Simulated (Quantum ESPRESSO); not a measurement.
Crystal: SiTe2.

```
Te Si
1.0
     3.80047    0.00000    0.00000
    -1.90024    3.29130    0.00000
     0.00000    0.00000    7.07909
Te Si
2 1
Direct
  0.66667 0.33333 0.22659
  0.33333 0.66667 0.77341
  0.00000 0.00000 0.00000
```

The cell comes from a database or a generator and needn't be the stable form of this composition.

Base run:

```yaml
Program: Quantum ESPRESSO 7.5
Functional: LDA
Potentials_or_basis: GBRV 1.5 LDA
Cutoff: 612 eV
Density_cutoff: 4898 eV
k_mesh: 8 × 8 × 4
Occupations: fermi-dirac, width 0.05 eV
Spin: no spin polarisation
```

Its results: band gap on the k mesh none (metal or under the smearing width); pressure -2.4 GPa; largest force 0.040 eV/Å.

Q: The run is repeated on the same cell with these changes: functional from LDA to PBEsol; potentials or basis from GBRV 1.5 LDA to GBRV 1.5 PBEsol. What comes out?

A: Band gap on the k mesh none (metal or under the smearing width); pressure -1.4 GPa; largest force 0.109 eV/Å.

Caveats: spin-orbit coupling is left out, which moves the levels of the heavy elements; this functional lacks dispersion, which binds the layers, so the pressure and a relaxed spacing across them are unreliable (some runs).

Wall time of the runs with 3 atoms in the input: PBEsol band structure, 36 s; LDA band structure, 36 s. They ran on 2 MPI ranks of Arm Neoverse V2. This isn't a like-for-like benchmark. The hosts were shared with other jobs.
